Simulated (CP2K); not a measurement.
Input of a CP2K 2026.2 run:

File ta2se_bands.inp:

```
&GLOBAL
  PROJECT ta2se_bands
  RUN_TYPE ENERGY_FORCE
  PRINT_LEVEL LOW
&END GLOBAL
&FORCE_EVAL
  METHOD QS
  STRESS_TENSOR ANALYTICAL
  &DFT
    BASIS_SET_FILE_NAME BASIS_MOLOPT_UZH
    POTENTIAL_FILE_NAME POTENTIAL_UZH
    &MGRID
      CUTOFF 675
      REL_CUTOFF 60
      NGRIDS 5
    &END MGRID
    &QS
      METHOD GPW
      EPS_DEFAULT 1.0E-9
    &END QS
    &KPOINTS
      SCHEME MONKHORST-PACK 8 8 3
      GAMMA_CENTERED T
      SYMMETRY T
      SYMMETRY_BACKEND SPGLIB
    &END KPOINTS
    &SCF
      SCF_GUESS ATOMIC
      EPS_SCF 1.0E-6
      MAX_SCF 100
      ADDED_MOS 30
      CHOLESKY OFF
      EPS_EIGVAL 1.0E-7
      &DIAGONALIZATION ON
        ALGORITHM STANDARD
      &END DIAGONALIZATION
      &MIXING ON
        METHOD BROYDEN_MIXING
        ALPHA 0.4
        BETA 1.5
        NBUFFER 8
      &END MIXING
      &SMEAR ON
        METHOD FERMI_DIRAC
        ELECTRONIC_TEMPERATURE [K] 580.226
      &END SMEAR
    &END SCF
    &XC
      &XC_FUNCTIONAL
        &MGGA_X_R2SCAN
        &END MGGA_X_R2SCAN
        &MGGA_C_R2SCAN
        &END MGGA_C_R2SCAN
      &END XC_FUNCTIONAL
    &END XC
    &PRINT
      &KPOINTS ON
      &END KPOINTS
      &MULLIKEN ON
      &END MULLIKEN
      &MO ON
        ENERGIES T
        OCCUPATION_NUMBERS T
        &EACH
          QS_SCF 0
        &END EACH
        ADD_LAST NUMERIC
      &END MO
      &LOWDIN ON
      &END LOWDIN
      &HIRSHFELD ON
        SHAPE_FUNCTION DENSITY
      &END HIRSHFELD
      &BAND_STRUCTURE
        FILE_NAME bands.bs
        ADDED_MOS 4
        &KPOINT_SET
          UNITS B_VECTOR
          NPOINTS 8
          SPECIAL_POINT GAMMA 0.00000000 0.00000000 0.00000000
          SPECIAL_POINT X 0.00000000 0.50000000 0.00000000
          SPECIAL_POINT M 0.50000000 0.50000000 0.00000000
          SPECIAL_POINT GAMMA 0.00000000 0.00000000 0.00000000
          SPECIAL_POINT Z 0.00000000 0.00000000 0.50000000
          SPECIAL_POINT R 0.00000000 0.50000000 0.50000000
          SPECIAL_POINT A 0.50000000 0.50000000 0.50000000
          SPECIAL_POINT Z 0.00000000 0.00000000 0.50000000
        &END KPOINT_SET
        &KPOINT_SET
          UNITS B_VECTOR
          NPOINTS 8
          SPECIAL_POINT X 0.00000000 0.50000000 0.00000000
          SPECIAL_POINT R 0.00000000 0.50000000 0.50000000
        &END KPOINT_SET
        &KPOINT_SET
          UNITS B_VECTOR
          NPOINTS 8
          SPECIAL_POINT M 0.50000000 0.50000000 0.00000000
          SPECIAL_POINT A 0.50000000 0.50000000 0.50000000
        &END KPOINT_SET
      &END BAND_STRUCTURE
    &END PRINT
  &END DFT
  &SUBSYS
    &CELL
      A 3.3750000000 0.0000000000 0.0000000000
      B 0.0000000000 3.3750000000 0.0000000000
      C 0.0000000000 0.0000000000 9.8320000000
      PERIODIC XYZ
    &END CELL
    &COORD
      SCALED
      Ta  0.0000000000 0.5000000000 0.9224000000
      Ta  0.5000000000 0.0000000000 0.0776000000
      Ta  0.0000000000 0.5000000000 0.2447000000
      Ta  0.5000000000 0.0000000000 0.7553000000
      Se  0.0000000000 0.5000000000 0.6335000000
      Se  0.5000000000 0.0000000000 0.3665000000
    &END COORD
    &KIND Ta
      BASIS_SET TZVP-MOLOPT-SCAN-GTH-q13
      POTENTIAL GTH-SCAN-q13
    &END KIND
    &KIND Se
      BASIS_SET TZVP-MOLOPT-SCAN-GTH-q6
      POTENTIAL GTH-SCAN-q6
    &END KIND
    &PRINT
      &ATOMIC_COORDINATES ON
      &END ATOMIC_COORDINATES
      &CELL ON
      &END CELL
    &END PRINT
  &END SUBSYS
  &PRINT
    &FORCES ON
    &END FORCES
    &STRESS_TENSOR ON
    &END STRESS_TENSOR
  &END PRINT
&END FORCE_EVAL
```

Potentials or basis: POTENTIAL_UZH Ta GTH-SCAN-q13, Se GTH-SCAN-q6; TZVP-MOLOPT-SCAN-GTH basis.

Launch:

```sh
$ OMP_NUM_THREADS=1 mpirun -n 3 cp2k.psmp -i ta2se_bands.inp -o ta2se_bands.out
```

**Question.** Predict the pressure.

**Answer.** -1.6 GPa.

**Question.** Predict the band gap along the path.

**Answer.** None (metal or under the smearing width).

**Question.** Predict the largest force.

**Answer.** 0.320 eV/Å.

**Question.** What does it give for the Mulliken charges?

**Answer.** Ta +0.14, -0.12; Se -0.02 e.

Levels at the corners of the path, in eV from the Fermi level:
| point | band 28 | band 29 | band 30 | band 31 | band 32 | band 33 | band 34 | band 35 | band 36 | band 37 |
| --- | --- | --- | --- | --- | --- | --- | --- | --- | --- | --- |
| Γ | -2.89 | -1.24 | -0.14 | 0.12 | 0.12 | 0.31 | 0.31 | 0.69 | 1.41 | 1.74 |
| X | -1.53 | -1.53 | -1.53 | -1.34 | -1.34 | 0.57 | 0.57 | 1.20 | 1.20 | 2.66 |
| M | -2.19 | -2.07 | -2.07 | -0.45 | -0.45 | 1.54 | 1.54 | 2.90 | 2.90 | 3.34 |
| Γ | -2.89 | -1.24 | -0.14 | 0.12 | 0.12 | 0.31 | 0.31 | 0.69 | 1.41 | 1.74 |
| Z | -2.90 | -1.20 | -0.14 | 0.12 | 0.12 | 0.30 | 0.30 | 0.68 | 0.97 | 1.11 |
| R | -2.12 | -1.57 | -1.57 | -1.11 | -1.11 | 0.79 | 0.79 | 1.43 | 1.43 | 2.50 |
| A | -2.19 | -2.07 | -2.07 | -0.42 | -0.42 | 0.94 | 0.94 | 3.02 | 3.02 | 3.34 |
| Z | -2.90 | -1.20 | -0.14 | 0.12 | 0.12 | 0.30 | 0.30 | 0.68 | 0.97 | 1.11 |
| X | -1.53 | -1.53 | -1.53 | -1.34 | -1.34 | 0.57 | 0.57 | 1.20 | 1.20 | 2.66 |
| R | -2.12 | -1.57 | -1.57 | -1.11 | -1.11 | 0.79 | 0.79 | 1.43 | 1.43 | 2.50 |
| M | -2.19 | -2.07 | -2.07 | -0.45 | -0.45 | 1.54 | 1.54 | 2.90 | 2.90 | 3.34 |
| A | -2.19 | -2.07 | -2.07 | -0.42 | -0.42 | 0.94 | 0.94 | 3.02 | 3.02 | 3.34 |

Caveat: spin-orbit coupling is left out, which moves the levels of the heavy elements; the basis of atomic orbitals isn't converged, which shifts pressures, moduli and gaps.

The r2SCAN band structure behind this (6 atoms in its input) took 79 s of wall time on 3 MPI ranks of Arm Neoverse V2. The host was shared with other jobs, which can slow a run.
